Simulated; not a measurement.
Clean, relaxed (110) surface of TiAl3, space group I4/mmm (No. 139) (top face towards +c; atoms held fixed, by place in the list: 1, 2, 3, 4, 5, 6):

```yaml
crystal:
  lattice:
    - [5.02464, 0.00000, 0.00000]
    - [2.15905, 4.53713, 0.00000]
    - [0.00000, 0.00000, 25.04944]
  atoms:
    - { symbol: Al, position: [0.50000, 0.00000, 0.33933] }
    - { symbol: Al, position: [0.00000, 0.50000, 0.33933] }
    - { symbol: Ti, position: [0.50000, 0.50000, 0.39289] }
    - { symbol: Al, position: [0.00000, 0.00000, 0.39289] }
    - { symbol: Al, position: [0.00000, 0.50000, 0.44644] }
    - { symbol: Al, position: [0.50000, 0.00000, 0.44644] }
    - { symbol: Ti, position: [0.00000, 0.00000, 0.50223] }
    - { symbol: Al, position: [0.50000, 0.50000, 0.50096] }
    - { symbol: Al, position: [0.50000, 0.00000, 0.55453] }
    - { symbol: Al, position: [0.00000, 0.50000, 0.55453] }
    - { symbol: Ti, position: [0.50000, 0.50000, 0.60888] }
    - { symbol: Al, position: [0.00000, 0.00000, 0.61596] }
    - { symbol: Al, position: [0.00000, 0.50000, 0.66004] }
    - { symbol: Al, position: [0.50000, 0.00000, 0.66004] }
```

All numbers below come from an electronic-structure code, DFT PBE+D3(BJ), scalar-relativistic, plane waves, PAW. Cutoff 420 eV; k points 7×7×1 on the computed 14-atom cell (Γ-centred); Gaussian smearing, width 0.10 eV; no spin polarisation. A dipole correction removes the field between periodic images along c.

GaCH3 is put at the top (Al) at (0.00, 0.50) site, one adsorbate per 22.8 Å², and relaxed. E_ads counts from the clean slab and the free adsorbate (spin-polarised where it has unpaired electrons); negative means bound. Heights count from the highest slab atom after relaxation. Bonded neighbours lie within 1.25 times the sum of covalent radii (1.35 for H) and, on that scale, within 12 % of the closest. With the adsorbate the cell is lengthened along c to keep the vacuum.

(1) How strongly does it bind, and where does its anchoring atom end?

(2) How high does its anchoring atom sit over the highest slab atom, and what is the shortest contact with the surface?

(3) The clean face has a work function of 4.16 eV. How does the adsorbate change it?

(4) Does the adsorbate stay in one piece?

Each end is the local minimum or symmetric point that its start leads to.

Results:

(1) -1.36 eV; at (0.00, 0.50), 1 bonded neighbour (Al).

(2) 2.31 Å; Ga–Al 2.40 Å.

(3) By -0.99 eV.

(4) Yes.

Cost: 4 runs of about 87 core-minutes in all, on Intel Xeon Processor @ 2.70GHz (shared hosts).